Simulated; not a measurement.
Density of states of CoSn₂ (I4/mcm, a = 6.280 Å, b = 6.280 Å, c = 5.398 Å, α = 90.00°, β = 90.00°, γ = 90.00°), in states per eV and primitive cell, averaged over bins of 0.4 eV. Computed with DFT PBEsol, scalar-relativistic, plane waves, PAW.

Plane waves to 420 eV, a k mesh through Γ of 8×8×8 on the computed 6-atom cell and Gaussian smearing (0.10 eV); no spin polarisation.

The cell is relaxed at this level. The states (both spins) are summed by tetrahedra on a 12×12×12 mesh at the self-consistent density. Energies are bin centres; the table starts no lower than −8 eV and ends at 6 eV, or lower where the solved bands end.

It is a metal at this level.

| E − E_F (eV) | total | Co 3d | Sn 5p | Sn 5s | Co 4s |
| --- | --- | --- | --- | --- | --- |
| -7.85 | 1.50 | 0.06 | 0.52 | 0.85 | 0.06 |
| -7.45 | 1.63 | 0.08 | 0.52 | 0.95 | 0.06 |
| -7.05 | 1.68 | 0.11 | 0.49 | 1.01 | 0.05 |
| -6.65 | 1.95 | 0.17 | 0.47 | 1.22 | 0.06 |
| -6.25 | 1.65 | 0.15 | 0.37 | 1.02 | 0.08 |
| -5.85 | 1.05 | 0.10 | 0.30 | 0.56 | 0.07 |
| -5.45 | 1.00 | 0.10 | 0.38 | 0.43 | 0.07 |
| -5.05 | 1.59 | 0.17 | 1.08 | 0.19 | 0.12 |
| -4.65 | 1.76 | 0.25 | 1.13 | 0.24 | 0.10 |
| -4.25 | 2.33 | 0.37 | 1.43 | 0.33 | 0.15 |
| -3.85 | 2.44 | 0.47 | 1.44 | 0.34 | 0.13 |
| -3.45 | 3.05 | 0.82 | 1.62 | 0.41 | 0.14 |
| -3.05 | 4.40 | 1.85 | 1.94 | 0.39 | 0.13 |
| -2.65 | 4.37 | 2.28 | 1.70 | 0.23 | 0.08 |
| -2.25 | 6.08 | 3.61 | 2.07 | 0.21 | 0.06 |
| -1.85 | 10.83 | 8.38 | 2.06 | 0.15 | 0.03 |
| -1.45 | 4.89 | 3.95 | 0.72 | 0.11 | 0.03 |
| -1.05 | 8.94 | 7.06 | 1.41 | 0.18 | 0.14 |
| -0.65 | 9.63 | 8.00 | 1.16 | 0.26 | 0.08 |
| -0.25 | 3.71 | 2.44 | 0.92 | 0.20 | 0.07 |
| 0.15 | 2.63 | 1.50 | 0.78 | 0.23 | 0.04 |
| 0.55 | 2.86 | 1.46 | 0.89 | 0.40 | 0.03 |
| 0.95 | 2.75 | 1.16 | 0.92 | 0.54 | 0.05 |
| 1.35 | 3.17 | 0.99 | 1.29 | 0.66 | 0.09 |
| 1.75 | 2.75 | 0.67 | 1.32 | 0.51 | 0.11 |
| 2.15 | 2.74 | 0.54 | 1.41 | 0.44 | 0.18 |
| 2.55 | 2.99 | 0.46 | 1.69 | 0.36 | 0.21 |
| 2.95 | 2.79 | 0.37 | 1.62 | 0.28 | 0.26 |
| 3.35 | 3.04 | 0.32 | 1.82 | 0.29 | 0.30 |
| 3.75 | 2.92 | 0.25 | 1.77 | 0.24 | 0.30 |
| 4.15 | 3.35 | 0.24 | 2.12 | 0.22 | 0.31 |
| 4.55 | 3.17 | 0.21 | 2.07 | 0.15 | 0.27 |
| 4.95 | 3.35 | 0.18 | 2.21 | 0.11 | 0.29 |
| 5.35 | 3.19 | 0.15 | 2.08 | 0.08 | 0.33 |
| 5.75 | 3.15 | 0.12 | 1.94 | 0.07 | 0.41 |

The columns after the total are the main Löwdin projections on the occupied valence shells of the potentials; 1 other is left out. The rest of the total lies in those, in shells that are empty in the free atom, which aren't projected, and between the atoms.

Spin polarisation was left out, and a magnetic state may lie lower.

A ferromagnetic start lost its moments in a first run, so spin was left out; other magnetic orders weren't tried.

Run times: 3 timed runs behind this (inputs of 2 to 6 atoms) took 24 to 84 s of wall time each, on 1 to 4 threads of Intel Xeon 6975P-C (Granite Rapids), where recorded. For example: PBEsol single point, 84 s on one thread. Launch command of the longest: `dft run input.yaml --threads 1 --pin off --max-ram 2560MiB --backend cpu --events-out ev --progress --plain --runs-dir out`. Some hosts were shared, so the times are rough. The program was a development build.
